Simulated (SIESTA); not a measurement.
Set up this calculation in SIESTA 5.4.2, as the native input.

* Task: single point
* Functional: PBEsol
* Potentials or basis: PseudoDojo 0.4 standard (PBEsol files)
* Basis: DZP (energy shift 0.003 Ry; two zetas on semicore shells)
* Grid cutoff: 800 Ry
* Energy shift: 0.003 Ry
* k mesh: 5 × 5 × 4
* Occupations: fermi-dirac, width 0.05 eV
* Spin: no spin polarisation

The system is Ge3Sb2Te6.

```
Te Sb Ge
1.0
     6.78022   -3.04807    0.00000
     6.78022    3.04807    0.00000
    -2.64222    0.00000    8.15466
Te Sb Ge
6 2 3
Direct
  0.83470 0.83470 0.17572
  0.83240 0.83240 0.65598
  0.50000 0.50000 0.00000
  0.16530 0.16530 0.82428
  0.50000 0.50000 0.50000
  0.16760 0.16760 0.34402
  0.66709 0.66709 0.83697
  0.33291 0.33291 0.16303
  0.32864 0.32864 0.66826
  0.00000 0.00000 0.50000
  0.67136 0.67136 0.33175
```

The cell comes from a database or a generator and needn't be the stable form of this composition.

The input as run:

Ge3Sb2Te6.fdf

```
SystemName                      Ge3Sb2Te6
SystemLabel                     Ge3Sb2Te6
NumberOfSpecies                 3
NumberOfAtoms                   11
%block ChemicalSpeciesLabel
  1  52 Te
  2  51 Sb
  3  32 Ge
%endblock ChemicalSpeciesLabel

LatticeConstant                 1.0 Ang
%block LatticeVectors
     6.7802180000    -3.0480750000     0.0000000000
     6.7802180000     3.0480750000     0.0000000000
    -2.6422250000     0.0000000000     8.1546630000
%endblock LatticeVectors
AtomicCoordinatesFormat         Fractional
%block AtomicCoordinatesAndAtomicSpecies
     0.8346990000     0.8346990000     0.1757200000  1  Te
     0.8324010000     0.8324010000     0.6559770000  1  Te
     0.5000000000     0.5000000000     0.0000000000  1  Te
     0.1653010000     0.1653010000     0.8242800000  1  Te
     0.5000000000     0.5000000000     0.5000000000  1  Te
     0.1675990000     0.1675990000     0.3440230000  1  Te
     0.6670920000     0.6670920000     0.8369700000  2  Sb
     0.3329080000     0.3329080000     0.1630300000  2  Sb
     0.3286430000     0.3286430000     0.6682550000  3  Ge
     0.0000000000     0.0000000000     0.5000000000  3  Ge
     0.6713570000     0.6713570000     0.3317450000  3  Ge
%endblock AtomicCoordinatesAndAtomicSpecies

%block kgrid.MonkhorstPack
    5   0   0  0.0
    0   5   0  0.0
    0   0   4  0.0
%endblock kgrid.MonkhorstPack
XC.Functional                   GGA
XC.Authors                      PBEsol
PAO.BasisSize                   DZP
PAO.EnergyShift                 0.003 Ry
Mesh.Cutoff                     800 Ry
OccupationFunction              FD
ElectronicTemperature           0.05 eV
MaxSCFIterations                120
SCF.MustConverge                false
SCF.Mixer.Method                Pulay
SCF.Mixer.Weight                0.25
SCF.Mixer.History               8
SCF.DM.Tolerance                5.0e-05
SCF.H.Tolerance                 1.0e-03 eV
WriteForces                     true
Charge.Mulliken                 end
%block PAO.Basis
  Te 4
  n=5 0 2
    5.613 0.000
  n=5 1 2
    7.253 0.000
  n=4 2 2
    3.260 0.000
  n=5 2 1
    7.253
  Sb 4
  n=5 0 2
    5.972 0.000
  n=5 1 2
    7.842 0.000
  n=4 2 2
    3.490 0.000
  n=5 2 1
    7.842
  Ge 4
  n=4 0 2
    5.960 0.000
  n=4 1 2
    8.130 0.000
  n=3 2 2
    3.189 0.000
  n=4 2 1
    8.130
%endblock PAO.Basis
```

Potentials or basis: PseudoDojo 0.4 standard (PBEsol files), DZP (energy shift 0.003 Ry; two zetas on semicore shells).

The run is started by

```bash
$ siesta Ge3Sb2Te6.fdf > Ge3Sb2Te6.out 2>&1
```

It gave:

```json
{
 "Pressure": "-1.2 GPa",
 "Largest force": "0.145 eV/Å",
 "Band gap on the k mesh": "none (metal or under the smearing width)"
}
```

Caveat: the basis of atomic orbitals isn't converged, which shifts pressures, moduli and gaps.

It took 6.5 min on 1 thread of Arm Neoverse V1, with other jobs on the host, peak memory 1.4 GiB.
